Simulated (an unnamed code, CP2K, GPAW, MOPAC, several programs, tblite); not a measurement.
# AgI from cheap methods to r2SCAN, part 2 of 2

Aim: run AgI through methods of unlike cost and see what each gets, and at what price.

Several programs; a static lattice, no spin polarisation. Earlier steps stand in the parts before.

## Step 7: PBE (plane waves, the unnamed code)

The input, input.yaml:

```yaml
crystal:
  lattice:
    - [0.0, 3.0625566273, 3.0625566273]
    - [3.0625566273, 0.0, 3.0625566273]
    - [3.0625566273, 3.0625566273, 0.0]
  atoms:
    - { symbol: Ag, position: [0.0, 0.0, 0.0] }
    - { symbol: I, position: [0.5, 0.5, 0.5] }
kpoints:
  mp_grid: { grid: [8, 8, 8] }
  band_path:
    path:
      - [0.0, 0.0, 0.0]
      - [0.5, 0.0, 0.5]
      - [0.625, 0.25, 0.625]
      - [0.375, 0.375, 0.75]
      - [0.5, 0.5, 0.5]
      - [0.5, 0.25, 0.75]
      - [0.0, 0.0, 0.5]
      - [0.0, 0.5, 0.5]
    npoints: 1
hamiltonian:
  xc: pbe
scf:
  occupations: { method: fixed }
  n_extra_bands: 4
output:
  forces: true
  stress: true
  eigenvalues: true
```

On the command line:

```sh
$ dft run input.yaml --threads 2 --pin off --max-ram 2764MiB --backend cpu --events-out ev --progress --plain --runs-dir out
```

Standard output, cut to the lines that bear on the results:

```text
Warning: RAYON_NUM_THREADS=2 ignored (pool sized by the plan → 2); use --threads N
scf.n_extra_bands = 4 over 18 filled bands (N_el = 36.0): the run solves 22 bands
[...]
Pseudopotentials: kind: paw
Pseudopotential: Ag, paw, valence charge 19, recommended cutoff 420 eV (normal), Ag.paw
Pseudopotential: I, paw, valence charge 17, recommended cutoff 420 eV (normal), I.paw
Functional definition: PBE
[...]
Crystal: 2 atoms, lattice volume = 57.449 Å³
Basis set: ecut = 420 eV, 1139 PW (Γ), exchange–correlation on 60×60×60 points (8 copies of the dense FFT grid, shifted against one another)
Bands: 22, of which v1, the nominal top of the filled ones, is band 18 counted from 1 (17 counted from 0)
Symmetry: 48 space group operations
Space group: Fm-3m (ITA 225), of the structure as read, at distance tolerance 3.9e-5 Å
k-points: 29 of 512
[...]
SCF iter   1: F=—  HF=-15103.817696 eV  |F-HF|=—  |Δ(HF+E_count)|=         —  Δρ=7.70e-4  dr2=5.98e-4  ethr=1.77e-3  ⟨swp⟩=4.9  Hψ=2477  notcnv=0  defer=54
[...]
SCF iter   6: F=-15103.817366 eV  HF=-15103.817366 eV  |F-HF|=1.27e-9  |Δ(HF+E_count)|=   9.81e-8  Δρ=1.26e-6  dr2=3.75e-10  ethr=5.83e-11  ⟨swp⟩=6.7  Hψ=3272  notcnv=0
[...]
NSCF: frozen V_eff on 8 k-points
SCF converged after 6 iterations
Free energy (F): -15103.817366 eV
[...]
E sigma→0 (E₀):  -15103.817366 eV
Fermi energy:    9.177174 eV
[...]
--- Forces (eV/Å), atoms counted from 1 ---
  atom   1  Ag    -0.00000000     0.00000000    -0.00000000
  atom   2  I      0.00000000    -0.00000000     0.00000000
[...]
--- Stress (GPa, compression-positive) ---
        0.586285       0.000000       0.000000
        0.000000       0.586285       0.000000
        0.000000      -0.000000       0.586285
  P = ⅓ Tr σ = 0.5863 GPa (5.863 kbar)
--- Band table (eV; the first three rows and the last of 29) ---
[... band rows left out ...]
[...]
```

It took 1.4 s on 2 threads of Arm Neoverse V1, shared host; peak memory 0.32 GiB.

Gap 0.68 eV; pressure 0.6 GPa.

An earlier relaxation at this level, not shown, gives 29.22 Å³ an atom.

Further single points at scaled volumes (its own cell, shape and fractional coordinates held; logs not shown):

```csv
volume (Å³/atom),"energy (meV/atom, from the lowest)"
27.47,12.9
28.34,3.0
29.22,0.0
30.10,2.7
30.97,10.1
```

A third-order Birch-Murnaghan fit gives V₀ = 29.22 Å³ an atom and B₀ = 35 GPa, with shape and fractional coordinates held.

## Step 8: r2SCAN (plane waves, the unnamed code)

input.yaml, as its differences from that of step 7:

```diff
@@ -22,3 +22,3 @@
 hamiltonian:
-  xc: pbe
+  xc: r2scan
 scf:
```

On the command line:

```sh
$ dft run input.yaml --threads 2 --pin off --max-ram 2764MiB --backend cpu --events-out ev --progress --plain --runs-dir out
```

Standard output, cut to the lines that bear on the results:

```text
Warning: RAYON_NUM_THREADS=2 ignored (pool sized by the plan → 2); use --threads N
scf.n_extra_bands = 4 over 18 filled bands (N_el = 36.0): the run solves 22 bands
[...]
Pseudopotentials: kind: paw
Pseudopotential: Ag, paw, valence charge 19, recommended cutoff 500 eV (meta_gga), Ag.paw
Pseudopotential: I, paw, valence charge 17, recommended cutoff 500 eV (meta_gga), I.paw
Functional definition: r2SCAN
[...]
Crystal: 2 atoms, lattice volume = 57.449 Å³
Basis set: ecut = 500 eV, 1459 PW (Γ), exchange–correlation on 128×128×128 points (64 copies of the dense FFT grid, shifted against one another)
Bands: 22, of which v1, the nominal top of the filled ones, is band 18 counted from 1 (17 counted from 0)
Symmetry: 48 space group operations
Space group: Fm-3m (ITA 225), of the structure as read, at distance tolerance 3.9e-5 Å
k-points: 29 of 512
[...]
SCF iter   1: F=—  HF=-15132.511180 eV  |F-HF|=—  |Δ(HF+E_count)|=         —  Δρ=6.99e-3  dr2=2.33e-2  dr2_τ=3.23e-3  ethr=1.77e-3  ⟨swp⟩=5.0  Hψ=2532  notcnv=0  defer=51
[...]
SCF iter   6: F=-15132.509677 eV  HF=-15132.509677 eV  |F-HF|=1.02e-8  |Δ(HF+E_count)|=   7.24e-7  Δρ=6.42e-6  dr2=2.02e-8  dr2_τ=2.27e-9  ethr=2.78e-10  ⟨swp⟩=6.6  Hψ=3823  notcnv=0
[...]
NSCF: frozen V_eff on 8 k-points
SCF converged after 6 iterations
Free energy (F): -15132.509677 eV
[...]
E sigma→0 (E₀):  -15132.509677 eV
Fermi energy:    8.897285 eV
[...]
--- Forces (eV/Å), atoms counted from 1 ---
  atom   1  Ag    -0.00000000     0.00000000    -0.00000000
  atom   2  I      0.00000000    -0.00000000     0.00000000
[...]
--- Stress (GPa, compression-positive) ---
        0.016662      -0.000000      -0.000000
       -0.000000       0.016662      -0.000000
       -0.000000      -0.000000       0.016662
  P = ⅓ Tr σ = 0.0167 GPa (0.167 kbar)
--- Band table (eV; the first three rows and the last of 29) ---
[... band rows left out ...]
[...]
```

Run time: 3.7 s. Hardware: 2 threads of Arm Neoverse V1, shared host; peak memory 0.47 GiB.

Gap 1.19 eV; pressure 0.0 GPa.

An earlier relaxation at this level, not shown, gives 28.72 Å³ an atom.

Further single points at scaled volumes (its own cell, shape and fractional coordinates held; logs not shown):

```csv
volume (Å³/atom),"energy (meV/atom, from the lowest)"
27.00,14.8
27.86,3.6
28.72,0.0
29.59,2.7
30.45,10.7
```

A third-order Birch-Murnaghan fit gives V₀ = 28.75 Å³ an atom and B₀ = 39 GPa, with shape and fractional coordinates held.

## Step 9: Cost against accuracy

Run the same way but not shown above: PM6, PM7, PBE/single-zeta, GLLB-SC.

Gap and time are those of the single point on the reference cell; the volume comes from each method's relaxation, or else from its energy curve; the modulus is at fixed shape. Times are rough (shared host). GLLB-SC's gap includes its derivative discontinuity.

```csv
method,kind,gap (eV),volume (Å³/atom),B₀ (GPa),atoms computed,CPU time
PM6,semi-empirical,–,–,–,64,–
PM7,semi-empirical,6.88,–,–,64,–
GFN1-xTB (tblite),tight binding,1.67,29.27,60,64,–
GFN2-xTB (tblite),tight binding,2.12,29.02,43,64,–
PBE/DZVP,small basis,0.73,29.86,34,2,–
PBE/single-zeta,small basis,0.77,–,–,2,–
PBE/SZV,small basis,1.22,–,–,2,–
coarse PBE,low cutoff and mesh,0.73,–,–,2,0.97 s
GLLB-SC,model potential,1.23,–,–,2,–
PBE,plane waves,0.68,29.22,35,2,2.6 s
r2SCAN,plane waves,1.19,28.72,39,2,7.1 s
```

## Step 10: Results

What follows sums up all 2 parts.

```
                                               quantity                                                                    value
                                                 r2SCAN                                    gap 1.19 eV, 28.72 Å³/atom, B₀ 39 GPa
         gap: nearest and farthest of the other methods                     PBE/SZV, GLLB-SC (about 0.03 eV off); PM7 (+5.69 eV)
      volume: nearest and farthest of the other methods                            GFN2-xTB (tblite) (+1.0 %), PBE/DZVP (+3.9 %)
bulk modulus: nearest and farthest of the other methods  GFN2-xTB (tblite), PBE/DZVP (about 12 % off); GFN1-xTB (tblite) (+56 %)
```

For the gap (full PBE left aside), PBE/SZV, GLLB-SC tie for nearest to r2SCAN; PM7 is farthest. For the volume, of the 3 methods compared (full PBE left aside), GFN2-xTB (tblite) comes nearest to r2SCAN and PBE/DZVP is farthest. For the bulk modulus (full PBE left aside), GFN2-xTB (tblite), PBE/DZVP tie for nearest to r2SCAN; GFN1-xTB (tblite) is farthest. A minimal basis or a coarse cutoff and mesh shifts results by its own error, so closeness to r2SCAN can be chance. Cluster runs see only the k-points that fold onto the zone centre, so their gaps can miss the band edges. GLLB-SC is compared with its derivative discontinuity added. PM6 ended in an unphysical state and is left out of the comparison. No volume is given for PM7, PBE/single-zeta, PBE/SZV, coarse PBE, which can hide a larger miss. r2SCAN is a yardstick, not the truth: it usually gives gaps below the measured ones. Spin-orbit coupling is left out throughout.
